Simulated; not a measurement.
TiB: a run of the program with trial settings.

```yaml
crystal:
  lattice:
    - [0.0, 2.101, 2.101]
    - [2.101, 0.0, 2.101]
    - [2.101, 2.101, 0.0]
  atoms:
    - { symbol: Ti, position: [0.75, 0.75, 0.75] }
    - { symbol: B, position: [0.0, 0.0, 0.0] }
total_charge: 0.5
basis:
  ecutwfc: 420
  ecutrho_ratio: 6
kpoints:
  mp_grid: { grid: [5, 3, 8] }
hamiltonian:
  xc: pbe
scf:
  occupations: { method: gaussian, width: 0.1 }
  mixing: { beta: 0.036, ndim: 4, preconditioner: ldos }
  max_iter: 84
output:
  forces: true
  stress: true
  eigenvalues: true
```

Command:

```bash
dft run input.yaml --threads 1 --pin off --max-ram 1331MiB --backend cpu --events-out ev --progress --plain --runs-dir out
```

Output, shortened (HF is the Harris–Foulkes energy, dr2 the density residual in eV):

```text
Warning: crystal.symmetry: narrowed to the stabiliser of the k-point mesh — unitary ops 24 → 1; excluded 23 operations that carry a point of the 5×3×8 mesh (shift [0, 0, 0]) off the mesh (the run samples exactly the mesh kpoints.mp_grid names, as under crystal.symmetry.detect: false, and its converged state has the mesh's symmetry, not the crystal's …
Pseudopotential: Ti, paw, valence charge 12, recommended cutoff 420 eV (normal)
Pseudopotential: B, paw, valence charge 3, recommended cutoff 420 eV (normal)
Crystal: 2 atoms, lattice volume = 18.548 Å³
Basis set: ecut = 420 eV, 339 PW (Γ), exchange–correlation on 50×50×50 points (8 copies of the dense FFT grid, shifted against one another)
Bands: 12, of which v1, the nominal top of the filled ones, is band 7 counted from 1 (6 counted from 0)
Symmetry: 1 space group operations
k-points: 61 of 120 (time reversal used)
Initial density: superposition of atomic densities (neutral atoms scaled as one to the charged cell's electrons: chi_scale 0, normalization atom), corrected by the library's trained network
SCF iter   1: HF=-2659.371306 eV  Δρ=1.24e-1  dr2=2.83e0
SCF iter   2: HF=-2659.274335 eV  Δρ=1.16e-1  dr2=2.48e0
SCF iter   3: HF=-2658.589992 eV  Δρ=1.79e-2  dr2=3.99e-2
SCF iter   4: HF=-2658.589350 eV  Δρ=8.87e-3  dr2=6.44e-3
SCF iter   5: HF=-2658.592906 eV  Δρ=1.15e-3  dr2=7.69e-5
SCF iter   6: HF=-2658.593001 eV  Δρ=2.13e-4  dr2=5.28e-6
SCF iter   7: HF=-2658.593001 eV  Δρ=5.32e-5  dr2=3.09e-7
SCF iter   8: F=-2658.593001 eV  HF=-2658.593001 eV  Δρ=1.40e-5  dr2=2.38e-8
SCF 1 converged in 8 iterations: F = -2658.593001 eV  dr2 = 2.38e-8
SCF converged after 8 iterations
Free energy (F): -2658.593001 eV
E sigma→0 (E₀):  -2658.591555 eV
Entropy (-TS):   -0.002892 eV (-1.446 meV/atom)
Fermi energy:    14.960531 eV
--- Forces (eV/Å), atoms counted from 1 ---
  atom   1  Ti     0.17853473    -0.66805637     0.06703283
  atom   2  B     -0.17855430     0.66806648    -0.06703468
--- Stress (GPa, compression-positive) ---
      170.029740       1.126431       3.282078
        1.126429     168.582554      -0.747619
        3.282078      -0.747617     166.661082
  P = ⅓ Tr σ = 168.4245 GPa (1684.245 kbar)
```

The inputs are trials, many of them unsound on purpose. Their numbers show the effect of the settings and aren't properties of the material. The charged cell sits in a uniform compensating background.

Of two timed runs behind this (PBE single point; inputs of 2 atoms), the shorter took 2.2 s of wall time and the longer 4.4 s, on one thread (processor not recorded). The program was a development build.
